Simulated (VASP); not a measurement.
# WS2 (P6_3/mmc) in VASP: notebook

One crystal, WS2, is run at these levels: PBEsol, LDA; tasks: relaxation of cell and atoms.

Program: VASP 6.6.1. These are calculated values, not measurements. Logs are shortened: lines on timing, memory, paths and dates and some standing lists are left out, and cuts for length are marked.

### Step 1. Starting point

Symmetry: P6_3/mmc, No. 194, hexagonal system. Conventional cell: a = 3.184 Å, b = 3.184 Å, c = 12.978 Å, α = 90.00°, β = 90.00°, γ = 120.00°. Around W (site symmetry -6m2) lie 6 S at 2.41 Å. S (site symmetry 3m) has 3 W at 2.41 Å as nearest neighbours.

The cell is a database's computed one.

### Step 2. Relaxation of cell and atoms, PBEsol

INCAR

```
PREC     = Accurate       # precision mode
ENCUT    = 600            # plane-wave cutoff, eV
EDIFF    = 1E-7           # SCF threshold, eV
ISMEAR   = 0              # smearing method
SIGMA    = 0.02           # smearing width, eV
LREAL    = False          # projectors in reciprocal space
LASPH    = True           # aspherical terms in the spheres
NELM     = 80             # most SCF steps
ALGO     = Normal         # electronic algorithm
ISIF     = 3              # what is computed and relaxed
LWAVE    = False          # write WAVECAR
LCHARG   = False          # write CHGCAR
GGA      = PS             # functional
IBRION   = 2              # ionic algorithm
NSW      = 90             # ionic steps
EDIFFG   = -0.005         # ionic threshold
```

KPOINTS

```
Automatic mesh
0
Gamma
  12 12 2
```

POSCAR

```
WS2
1.0
    3.1842228900      0.0000000000      0.0000000000
   -1.5921114500      2.7576179200      0.0000000000
    0.0000000000      0.0000000000     12.9782823600
W S
2 4
Direct
    0.3333333300      0.6666666700      0.2500000000
    0.6666666700      0.3333333300      0.7500000000
    0.3333333300      0.6666666700      0.6298049400
    0.6666666700      0.3333333300      0.1298049400
    0.3333333300      0.6666666700      0.8701950600
    0.6666666700      0.3333333300      0.3701950600
```

Potentials or basis: VASP PAW PBE potentials, release 64 (W_sv, S).

Run with:

```bash
cat potpaw_PBE.64/W_sv/POTCAR potpaw_PBE.64/S/POTCAR > POTCAR
mpirun -np 1 vasp_std > vasp.out
```

OUTCAR:

```text
PREC = Accurate
   ENCUT = 600
   EDIFF = 1E-7
   ISMEAR = 0
   LREAL = False
   LASPH = True
   NELM = 80
   ISIF = 3
   GGA = PS
   IBRION = 2
   NSW = 90
   EDIFFG = -0.005

 ion  position               nearest neighbor table
   1  0.333  0.667  0.250-   4 2.41   6 2.41   4 2.41   6 2.41   4 2.41   6 2.41
   2  0.667  0.333  0.750-   3 2.41   5 2.41   3 2.41   5 2.41   3 2.41   5 2.41
   3  0.333  0.667  0.630-   2 2.41   2 2.41   2 2.41
   4  0.667  0.333  0.130-   1 2.41   1 2.41   1 2.41
   5  0.333  0.667  0.870-   2 2.41   2 2.41   2 2.41
   6  0.667  0.333  0.370-   1 2.41   1 2.41   1 2.41

  LATTYP: Found a hexagonal cell.
 ALAT       =     3.1842228900
 C/A-ratio  =     4.0758083866

  Lattice vectors:

 A1 = (   3.1842228900,   0.0000000000,   0.0000000000)
 A2 = (  -1.5921114500,   2.7576179200,   0.0000000000)
 A3 = (   0.0000000000,   0.0000000000,  12.9782823600)

Analysis of symmetry for initial positions (statically):
=====================================================================
 Subroutine PRICEL returns:
 Original cell was already a primitive cell.

 Routine SETGRP: Setting up the symmetry group for a
 hexagonal supercell.

 Subroutine GETGRP returns: Found 24 space group operations
 (whereof 12 operations were pure point group operations)
 out of a pool of 24 trial point group operations.

The static configuration has the point symmetry D_3d.
 The point group associated with its full space group is D_6h.

Analysis of symmetry for dynamics (positions and initial velocities):
=====================================================================
 Subroutine PRICEL returns:
 Original cell was already a primitive cell.

 Routine SETGRP: Setting up the symmetry group for a
 hexagonal supercell.

 Subroutine GETGRP returns: Found 24 space group operations
 (whereof 12 operations were pure point group operations)
 out of a pool of 24 trial point group operations.

The dynamic configuration has the point symmetry D_3d.
 The point group associated with its full space group is D_6h.

 Subroutine INISYM returns: Found 24 space group operations
 (whereof 12 operations are pure point group operations),
 and found     1 'primitive' translations

----------------------------------------------------------------------------------------

                                     Primitive cell

[... 115 lines left out ...]
   IALGO  =     38    algorithm
   IMIX   =      4    mixing-type and parameters
     AMIX     =   0.40;   BMIX     =  1.00
     AMIX_MAG =   1.60;   BMIX_MAG =  1.00
  volume/ion in A,a.u.               =      18.99       128.17
  Fermi-wavevector in a.u.,A,eV,Ry     =   1.260350  2.381715 21.612597  1.588481
  Thomas-Fermi vector in A             =   2.393864
   LORBIT       =      0    0 simple, 1 ext, 2 COOP (PROOUT), +10 PAW based schemes
   GGA     = PS    functional components
   LHFCALC =     F    Hartree Fock is set to
   AEXX    =    0.0000 exact exchange contribution
   IVDW    =     0    specifies the selected vdW correction
   LEPSILON=     F    determine dielectric tensor
   LRPA    =     F    only Hartree local field effects (RPA)
 conjugate gradient relaxation of ions
 non-spin polarized calculation
 Gauss-broadening in eV      SIGMA  =   0.02
  energy-cutoff  :      600.00
  volume of cell :      113.96
 maximum number of plane-waves:      3837
 NGX is ok and might be reduce to    28
   NGX = 13   NGY = 13   NGZ = 51

--------------------------------------- Ionic step        1  -------------------------------------------

 number of electron      51.9999995 magnetization

 Free energy of the ion-electron system (eV)
  ---------------------------------------------------
  ext. energy  EPLUGINS =         0.00000000
  ---------------------------------------------------
  free energy    TOTEN  =       -50.52501057 eV

  energy without entropy =      -50.52501057  energy(sigma->0) =      -50.52501057

------------------------ aborting loop because EDIFF is reached ----------------------------------------

  FORCE on cell =-STRESS in cart. coord.  units (eV):
  Direction    XX          YY          ZZ          XY          YZ          ZX
  --------------------------------------------------------------------------------------
  -------------------------------------------------------------------------------------
  Total       -2.5517391     -2.5517391     -0.8192239      0.0000000     -0.0000000      0.0000000
  in kB      -35.8750135    -35.8750137    -11.5175048      0.0000001     -0.0000000      0.0000000
  external PRESSURE =     -27.7558440 kB  Pullay stress =       0.0000000 kB
[... 101 lines left out ...]
  FREE ENERGIE OF THE ION-ELECTRON SYSTEM (eV)
  ---------------------------------------------------
  free  energy   TOTEN  =       -50.5473109823 eV

  energy  without entropy=      -50.5473109823  energy(sigma->0) =      -50.54731098

[... ionic steps 4 to 19 ...]

--------------------------------------- Ionic step       20  -------------------------------------------

 number of electron      52.0000000 magnetization

------------------------ aborting loop because EDIFF is reached ----------------------------------------
[... 75 lines left out ...]
--------------------------------------- Ionic step       22  -------------------------------------------

 number of electron      52.0000000 magnetization

 Free energy of the ion-electron system (eV)
  ---------------------------------------------------
  ext. energy  EPLUGINS =         0.00000000
  ---------------------------------------------------
  free energy    TOTEN  =       -50.55653357 eV

  energy without entropy =      -50.55653357  energy(sigma->0) =      -50.55653357

 E-fermi :   7.1739     XC(G=0): -10.9493

 val. band max:        6.9784245365   @ k =   0.0000   0.0000   0.0000
 cond. band min:       8.0862988777   @ k =   0.1667   0.1667   0.0000
 fundamental gap:      1.1078743412
 Fermi energy:         7.1738628440

 k-point     1 :       0.0000    0.0000    0.0000
  band No.  band energies     occupation
      1     -67.4476      2.00000
      2     -67.4476      2.00000
      3     -31.7246      2.00000
      4     -31.7246      2.00000
      5     -31.5312      2.00000
      6     -31.5312      2.00000
[... 805 lines left out ...]
     30       9.1144      0.00000
     31      10.3067      0.00000

 [... further k-points ...]
[... 5 lines left out ...]
  --------------------------------------------------------------------------------------
  -------------------------------------------------------------------------------------
  Total        0.0202026      0.0202026      0.0234355     -0.0000000      0.0000000     -0.0000000
  in kB        0.2976414      0.2976414      0.3452720     -0.0000000      0.0000000     -0.0000000
  external PRESSURE =       0.3135183 kB  Pullay stress =       0.0000000 kB
[... 21 lines left out ...]
  FREE ENERGIE OF THE ION-ELECTRON SYSTEM (eV)
  ---------------------------------------------------
  free  energy   TOTEN  =       -50.5565335731 eV

  energy  without entropy=      -50.5565335731  energy(sigma->0) =      -50.55653357

 reached required accuracy - stopping structural energy minimisation
```

OSZICAR:

```text
N       E                     dE             d eps       ncg     rms          rms(c)
DAV:   1     0.549434814125E+03    0.54943E+03   -0.31002E+04  2604   0.184E+03
DAV:   2    -0.153342088555E+02   -0.56477E+03   -0.55262E+03  2798   0.466E+02
DAV:   3    -0.521778813232E+02   -0.36844E+02   -0.36117E+02  2989   0.106E+02
[... 221 lines left out ...]
DAV:   3    -0.505565410727E+02    0.19670E-04   -0.49204E-05  2853   0.354E-02    0.178E-02
DAV:   4    -0.505565360075E+02    0.50652E-05   -0.13311E-05  2608   0.209E-02    0.162E-02
DAV:   5    -0.505565345716E+02    0.14359E-05   -0.18700E-06  2799   0.953E-03    0.899E-03
DAV:   6    -0.505565336462E+02    0.92538E-06   -0.13379E-06  2620   0.598E-03    0.130E-03
DAV:   7    -0.505565335731E+02    0.73092E-07   -0.18125E-07  1586   0.304E-03
  22 F= -.50556534E+02 E0= -.50556534E+02  d E =-.215583E-04
```

Run time: 20 min. Hardware: 1 thread of Intel Xeon 6975P-C (Granite Rapids), shared host; peak memory 0.35 GiB.

What came out:

- Free energy: -50.5565 eV
- Relaxed volume: 18.12 Å³/atom
- Relaxed cell: a = 3.147 Å, b = 3.147 Å, c = 12.681 Å, α = 90.00°, β = 90.00°, γ = 120.00°
- Space group after relaxing (to 0.05 Å): P6_3/mmc (No. 194)
- Energy gained by relaxing: 5.3 meV/atom
- Ionic steps: 22
- Pressure after relaxing: 0.0 GPa
- Band gap on the k mesh: 1.11 eV, indirect (least direct gap 1.87 eV)

Step by step:
```tsv
step	energy change (eV)	largest force (eV/Å)	pressure (GPa)	volume (Å³)
1	0.0000	0.0927	-2.78	113.96
2	0.0335	0.7214	5.54	108.61
3	-0.0223	0.2097	0.25	111.85
4	-0.0275	0.0542	-0.18	111.48
5	-0.0285	0.0184	-0.07	111.58
6	-0.0286	0.0251	0.00	111.47
7	-0.0288	0.0454	0.22	111.14
8	-0.0286	0.0866	0.67	110.47
9	-0.0289	0.0561	0.34	110.97
10	-0.0289	0.0556	0.33	110.96
11	-0.0289	0.0541	0.33	110.93
12	-0.0291	0.0511	0.32	110.87
13	-0.0293	0.0451	0.31	110.75
14	-0.0297	0.0332	0.27	110.51
15	-0.0303	0.0097	0.21	110.03
16	-0.0307	0.0357	0.11	109.08
17	-0.0313	0.0266	0.05	108.89
18	-0.0315	0.0152	-0.03	108.66
19	-0.0315	0.0162	-0.02	108.67
20	-0.0315	0.0019	0.06	108.68
21	-0.0315	0.0009	0.07	108.68
22	-0.0315	0.0002	0.03	108.75
```

Final structure:
```cif
data_structure
_symmetry_space_group_name_H-M 'P 1'
_symmetry_Int_Tables_number 1
_cell_length_a 3.1468
_cell_length_b 3.1468
_cell_length_c 12.6807
_cell_angle_alpha 90.000
_cell_angle_beta 90.000
_cell_angle_gamma 120.000
_cell_volume 108.75
loop_
_atom_site_label
_atom_site_type_symbol
_atom_site_fract_x
_atom_site_fract_y
_atom_site_fract_z
_atom_site_occupancy
W1 W 0.33333 0.66667 0.25000 1
W2 W 0.66667 0.33333 0.75000 1
S1 S 0.33333 0.66667 0.62633 1
S2 S 0.66667 0.33333 0.12633 1
S3 S 0.33333 0.66667 0.87367 1
S4 S 0.66667 0.33333 0.37367 1
```

Levels at points of the mesh, in eV from the valence-band top:
```tsv
k point	band 23	band 24	band 25	band 26	band 27	band 28	band 29	band 30
(0.00, 0.00, 0.00)	-2.07	-1.64	-1.12	0.00	2.46	2.46	2.46	2.46
(0.50, 0.00, 0.00)	-1.78	-1.64	-1.57	-1.45	2.47	2.50	2.75	3.02
(0.00, 0.00, 0.50)	-2.09	-2.09	-0.33	-0.33	2.46	2.46	2.46	2.46
(0.50, 0.00, 0.50)	-1.71	-1.71	-1.50	-1.50	2.48	2.48	2.90	2.90
```

Caveat: the PAW data sets were made with another functional, which shifts forces and pressure a little; spin-orbit coupling is left out, which moves the levels of the heavy elements; this functional lacks dispersion, which binds the layers, so the pressure and a relaxed spacing across them are unreliable. A k mesh can miss the band edges.

### Step 3. Relaxation of cell and atoms, LDA

INCAR, as its differences from that of step 2:

```diff
@@ -12,3 +12,2 @@
 LCHARG   = False          # write CHGCAR
-GGA      = PS             # functional
 IBRION   = 2              # ionic algorithm
```

KPOINTS is that of step 2.

POSCAR is that of step 2.

Potentials or basis: VASP PAW LDA potentials, release 64 (W_sv, S).

Run with:

```bash
cat potpaw_LDA.64/W_sv/POTCAR potpaw_LDA.64/S/POTCAR > POTCAR
mpirun -np 1 vasp_std > vasp.out
```

OUTCAR:

```text
PREC = Accurate
   ENCUT = 600
   EDIFF = 1E-7
   ISMEAR = 0
   LREAL = False
   LASPH = True
   NELM = 80
   ISIF = 3
   IBRION = 2
   NSW = 90
   EDIFFG = -0.005

 ion  position               nearest neighbor table
   1  0.333  0.667  0.250-   4 2.41   6 2.41   4 2.41   6 2.41   4 2.41   6 2.41
   2  0.667  0.333  0.750-   3 2.41   5 2.41   3 2.41   5 2.41   3 2.41   5 2.41
   3  0.333  0.667  0.630-   2 2.41   2 2.41   2 2.41
   4  0.667  0.333  0.130-   1 2.41   1 2.41   1 2.41
   5  0.333  0.667  0.870-   2 2.41   2 2.41   2 2.41
   6  0.667  0.333  0.370-   1 2.41   1 2.41   1 2.41

  LATTYP: Found a hexagonal cell.
 ALAT       =     3.1842228900
 C/A-ratio  =     4.0758083866

  Lattice vectors:

 A1 = (   3.1842228900,   0.0000000000,   0.0000000000)
 A2 = (  -1.5921114500,   2.7576179200,   0.0000000000)
 A3 = (   0.0000000000,   0.0000000000,  12.9782823600)

Analysis of symmetry for initial positions (statically):
=====================================================================
 Subroutine PRICEL returns:
 Original cell was already a primitive cell.

 Routine SETGRP: Setting up the symmetry group for a
 hexagonal supercell.

[... 189 lines left out ...]
  external PRESSURE =     -53.4166160 kB  Pullay stress =       0.0000000 kB
[... 101 lines left out ...]
  FREE ENERGIE OF THE ION-ELECTRON SYSTEM (eV)
  ---------------------------------------------------
  free  energy   TOTEN  =       -52.4740555073 eV

  energy  without entropy=      -52.4740555073  energy(sigma->0) =      -52.47405551

[... ionic steps 4 to 14 ...]

--------------------------------------- Ionic step       15  -------------------------------------------

 number of electron      52.0000000 magnetization

------------------------ aborting loop because EDIFF is reached ----------------------------------------
[... 75 lines left out ...]
--------------------------------------- Ionic step       17  -------------------------------------------

 number of electron      52.0000000 magnetization

 Free energy of the ion-electron system (eV)
  ---------------------------------------------------
  ext. energy  EPLUGINS =         0.00000000
  ---------------------------------------------------
  free energy    TOTEN  =       -52.52898343 eV

  energy without entropy =      -52.52898343  energy(sigma->0) =      -52.52898343

 E-fermi :   7.8625     XC(G=0): -11.4026

 val. band max:        7.7274166321   @ k =   0.0000   0.0000   0.0000
 cond. band min:       8.5870638039   @ k =   0.1667   0.1667   0.0000
 fundamental gap:      0.8596471718
 Fermi energy:         7.8624533843

 k-point     1 :       0.0000    0.0000    0.0000
  band No.  band energies     occupation
      1     -66.4221      2.00000
      2     -66.4221      2.00000
      3     -30.9810      2.00000
      4     -30.9809      2.00000
      5     -30.7634      2.00000
      6     -30.7634      2.00000
[... 805 lines left out ...]
     30       9.7115      0.00000
     31      10.9775      0.00000

 [... further k-points ...]
[... 5 lines left out ...]
  --------------------------------------------------------------------------------------
  -------------------------------------------------------------------------------------
  Total        0.0138702      0.0138702     -0.0104208     -0.0000000      0.0000000     -0.0000000
  in kB        0.2151454      0.2151454     -0.1616408     -0.0000000      0.0000000     -0.0000000
  external PRESSURE =       0.0895500 kB  Pullay stress =       0.0000000 kB
[... 21 lines left out ...]
  FREE ENERGIE OF THE ION-ELECTRON SYSTEM (eV)
  ---------------------------------------------------
  free  energy   TOTEN  =       -52.5289834319 eV

  energy  without entropy=      -52.5289834319  energy(sigma->0) =      -52.52898343

 reached required accuracy - stopping structural energy minimisation
```

OSZICAR:

```text
N       E                     dE             d eps       ncg     rms          rms(c)
DAV:   1     0.545337321329E+03    0.54534E+03   -0.30992E+04  2596   0.184E+03
DAV:   2    -0.181479561037E+02   -0.56349E+03   -0.55154E+03  2806   0.464E+02
DAV:   3    -0.542045514105E+02   -0.36057E+02   -0.35243E+02  2981   0.105E+02
[... 182 lines left out ...]
DAV:   3    -0.525289868402E+02    0.14058E-04   -0.54631E-05  2691   0.355E-02    0.118E-02
DAV:   4    -0.525289838562E+02    0.29840E-05   -0.10040E-05  2650   0.195E-02    0.735E-03
DAV:   5    -0.525289835860E+02    0.27017E-06   -0.12080E-06  2912   0.694E-03    0.590E-03
DAV:   6    -0.525289834486E+02    0.13746E-06   -0.42122E-07  2220   0.369E-03    0.126E-03
DAV:   7    -0.525289834319E+02    0.16664E-07   -0.12123E-07  1311   0.220E-03
  17 F= -.52528983E+02 E0= -.52528983E+02  d E =-.436141E-05
```

CONTCAR:

```text
WS2
   1.00000000000000
     3.1295395724403479    0.0000000001002534    0.0000000000000000
    -1.5647697910474856    2.7102607774712855   -0.0000000000000000
     0.0000000000000000   -0.0000000000000000   12.1778178998432089
  W               S
     2     4
Direct
     0.3333333300000021    0.6666666699999979    0.2500000000000000
     0.6666666699999979    0.3333333300000021    0.7500000000000000
     0.3333333300000021    0.6666666699999979    0.6216354464233887
     0.6666666699999979    0.3333333300000021    0.1216354464233888
     0.3333333300000021    0.6666666699999979    0.8783645535766113
     0.6666666699999979    0.3333333300000021    0.3783645535766113

  0.00000000E+00  0.00000000E+00  0.00000000E+00
  0.00000000E+00  0.00000000E+00  0.00000000E+00
  0.00000000E+00  0.00000000E+00  0.00000000E+00
  0.00000000E+00  0.00000000E+00  0.00000000E+00
  0.00000000E+00  0.00000000E+00  0.00000000E+00
  0.00000000E+00  0.00000000E+00  0.00000000E+00
```

Wall time 14 min (1 thread of Intel Xeon 6975P-C (Granite Rapids), shared host); peak memory 0.34 GiB.

Results:

```
Free energy                            : -52.5290 eV
Relaxed volume                         : 17.22 Å³/atom
Relaxed cell                           : a = 3.130 Å, b = 3.130 Å, c = 12.178 Å, α = 90.00°, β = 90.00°, γ = 120.00°
Space group after relaxing (to 0.05 Å) : P6_3/mmc (No. 194)
Energy gained by relaxing              : 19.9 meV/atom
Ionic steps                            : 17
Pressure after relaxing                : 0.0 GPa
Largest force after relaxing           : 0.004 eV/Å
Band gap on the k mesh                 : 0.86 eV, indirect (least direct gap 1.88 eV)
```

Forces on the atoms (eV/Å):
```
W    0.000  0.000  0.000
W    0.000  0.000  0.000
S    0.000  0.000 -0.004
S    0.000  0.000 -0.004
S    0.000  0.000  0.004
S    0.000  0.000  0.004
```

Step by step:
```csv
step,energy change (eV),largest force (eV/Å),pressure (GPa),volume (Å³)
1,0.0000,0.2825,-5.34,113.96
2,0.2121,1.7315,12.84,103.83
3,-0.0645,0.3125,-0.22,110.53
4,-0.0645,0.3250,-0.10,110.46
5,-0.0780,0.0650,-0.15,109.52
6,-0.0781,0.0824,-0.14,109.59
7,-0.0813,0.0813,-0.16,109.26
8,-0.0905,0.0791,-0.15,108.28
9,-0.1066,0.0798,-0.05,106.33
10,-0.1174,0.0919,0.63,102.42
11,-0.1185,0.0978,0.44,103.39
12,-0.1119,0.2613,-1.87,103.71
13,-0.1193,0.0077,-0.14,103.47
14,-0.1194,0.0070,0.01,103.24
15,-0.1194,0.0023,-0.04,103.31
16,-0.1194,0.0156,0.09,103.25
17,-0.1194,0.0038,0.01,103.29
```

Final structure:
```cif
data_structure
_symmetry_space_group_name_H-M 'P 1'
_symmetry_Int_Tables_number 1
_cell_length_a 3.1295
_cell_length_b 3.1295
_cell_length_c 12.1778
_cell_angle_alpha 90.000
_cell_angle_beta 90.000
_cell_angle_gamma 120.000
_cell_volume 103.29
loop_
_atom_site_label
_atom_site_type_symbol
_atom_site_fract_x
_atom_site_fract_y
_atom_site_fract_z
_atom_site_occupancy
W1 W 0.33333 0.66667 0.25000 1
W2 W 0.66667 0.33333 0.75000 1
S1 S 0.33333 0.66667 0.62164 1
S2 S 0.66667 0.33333 0.12164 1
S3 S 0.33333 0.66667 0.87836 1
S4 S 0.66667 0.33333 0.37836 1
```

Levels at points of the mesh, in eV from the valence-band top:
```tsv
k point	band 24	band 25	band 26	band 27	band 28	band 29
(0.00, 0.00, 0.00)	-1.45	-1.39	0.00	2.32	2.32	2.33
(0.50, 0.00, 0.00)	-1.77	-1.73	-1.58	2.33	2.38	2.55
(0.00, 0.00, 0.50)	-2.26	-0.33	-0.33	2.31	2.31	2.31
(0.50, 0.00, 0.50)	-1.85	-1.66	-1.66	2.35	2.35	2.78
```

Caveat: spin-orbit coupling is left out, which moves the levels of the heavy elements.
